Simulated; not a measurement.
Theory: DFT PBE, scalar-relativistic, plane waves, PAW. All cells share a 420 eV cutoff and Γ-centred k meshes spaced at most about 0.3 Å⁻¹ (about 0.25 or finer for metals, 2π included). No spin polarisation.

All energies are static (0 K, no zero-point motion).

Compare these two cells of CdSe2, each relaxed at this level.

A.

```
CELL_PARAMETERS angstrom
6.74226 0.00000 0.00000
0.00000 6.74226 0.00000
0.00000 0.00000 6.74226
ATOMIC_POSITIONS crystal
Cd 0.50000 0.50000 0.00000
Cd 0.50000 0.00000 0.50000
Cd 0.00000 0.50000 0.50000
Cd 0.00000 0.00000 0.00000
Se 0.10260 0.89740 0.39740
Se 0.89740 0.39740 0.10260
Se 0.39740 0.10260 0.89740
Se 0.60260 0.60260 0.60260
Se 0.89740 0.10260 0.60260
Se 0.10260 0.60260 0.89740
Se 0.60260 0.89740 0.10260
Se 0.39740 0.39740 0.39740
```

B.

```
CELL_PARAMETERS angstrom
2.14783 1.24005 5.13363
-2.14783 1.24005 5.13363
0.00000 -2.48011 5.13363
ATOMIC_POSITIONS crystal
Cd 0.99982 0.99982 0.99982
Se 0.24699 0.24699 0.24699
Se 0.41989 0.41989 0.41989
```

Problem. Which form is favoured at zero pressure, and by what margin per atom?

Solution. A is lower, by 275 meV/atom. A has the pyrite type, space group Pa-3 (No. 205), 25.5 Å³/atom and a gap of 0.70 eV on its mesh; B has space group R3m (No. 160), 27.3 Å³/atom and no gap. A holds Se–Se pairs (shortest 2.40 Å); in B the shortest Se–Se distance is 2.66 Å, near bonding range too. In A, Cd is surrounded by 6 Se at 2.85 Å; Se is surrounded by 1 Se at 2.40 Å and 3 Cd at 2.85 Å. In B, Cd has 6 Se at 2.81–2.82 Å; Se on its first site is surrounded by 1 Se at 2.66 Å and 3 Cd at 2.81 Å; Se on its second site has 1 Se at 2.66 Å and 3 Cd at 2.82 Å. Origin: A, reached from a Materials Project cell; B, invented.

Weakly bound directions are ill-defined at this level, which has no dispersion term (R3m), and this can change margins and order among such cells. Kohn–Sham gaps at this level usually fall short of measured ones. Cells relaxed within their symmetry can be saddle points.
